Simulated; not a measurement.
Bulk crystal (V$_{2}$O$_{3}$) after relaxation:

Space group R-3c:H (No. 167). a = 4.853 Å, b = 4.853 Å, c = 14.312 Å, α = 90.00°, β = 90.00°, γ = 120.00°
```json
{"atom": "V", "site": "12c", "symmetry": "3.", "x": "0.6667", "y": "0.3333", "z": "0.4930"}
{"atom": "O", "site": "18e", "symmetry": ".2", "x": "0.0000", "y": "0.3244", "z": "0.2500"}
```

Miller indices refer to the conventional cell of C2/c (No. 15), a = 8.406 Å, b = 4.852 Å, c = 5.533 Å, α = 90.00°, β = 120.43°, γ = 90.00°.

The (101̅) slab of 12 planes, 10.1 Å thick with 15 Å of vacuum as cut; outer planes VO (top) and VO (bottom).

These are results of DFT PBE, scalar-relativistic, plane waves, PAW, not measurements. Cutoff 420 eV; k points 7×5×1 on the computed 40-atom cell (Γ-centred); Gaussian smearing, width 0.10 eV; collinear spin. A dipole correction removes the field between periodic images along c.

With the atoms at the bulk's places:

```
Surface energy (mean of both faces)                          : 2.34 J/m²
Work function                                                : 2.78 eV
Sequence of site moments over 0.05 μB in size, bottom to top : V 1.35, V 1.35, O -0.05, O -0.05, V 0.64, V 0.64, V 0.78, V 0.78, V 0.83, V 0.83, V 0.83, V 0.83, V 0.78, V 0.78, V 0.64, V 0.64, O -0.05, O -0.05, V 1.35, V 1.35 μB
```

(1) What changes when all atoms relax within this surface cell and its symmetry?

The state reached may not be the lowest one. The run saw a state lower than the one given here. Moments started parallel, and an antiferromagnetic order may lie lower. Semilocal functionals without U can misjudge the magnetic state of such a slab.

Answers

(1) The energy falls by 0.716 J/m² a face, and the largest move is 0.39 Å.

For the relaxed slab, the surface energy (mean of both faces) is 1.63 J/m², the work function is 3.22 eV and the sequence of site moments over 0.05 μB in size, bottom to top is V 0.96, V 0.96, V 0.77, V 0.77, V 0.69, V 0.69, V 0.88, V 0.88, V 0.88, V 0.88, V 0.69, V 0.69, V 0.77, V 0.77, V 0.96, V 0.96 μB.

```
plane (bottom to top) atoms spacing to next, bulk (Å) relaxed (Å) change (%) rumpling (Å)
                    1   V2O2                      0.934        0.972        +4.0         0.248
                    2     O2                      0.934        0.897        -4.0         0.000
                    3   V2O2                      0.856        0.847        -1.1         0.140
                    4   V2O2                      0.934        0.970        +3.8         0.107
                    5     O2                      0.934        0.904        -3.3         0.000
                    6   V2O2                      0.856        0.882        +3.0         0.095
                    7   V2O2                      0.934        0.904        -3.3         0.095
                    8     O2                      0.934        0.970        +3.8         0.000
                    9   V2O2                      0.856        0.847        -1.1         0.107
                   10   V2O2                      0.934        0.897        -4.0         0.140
                   11     O2                      0.934        0.972        +4.0         0.000
                   12   V2O2                                                             0.248
```

Wall times, where recorded: PBE single point (2 runs, 10 to 40 atoms), 34 s to 5.7 min each; PBE relaxation (40 atoms), 15 min. They ran on 4 threads of Intel Xeon 6975P-C (Granite Rapids). Launch command: `dft run input.yaml --threads 4 --pin off --max-ram 10240MiB --backend cpu --events-out ev --progress --plain --runs-dir out`. Each time covers all that its run computed. The hosts were shared, so the times are rough. The program was a development build.
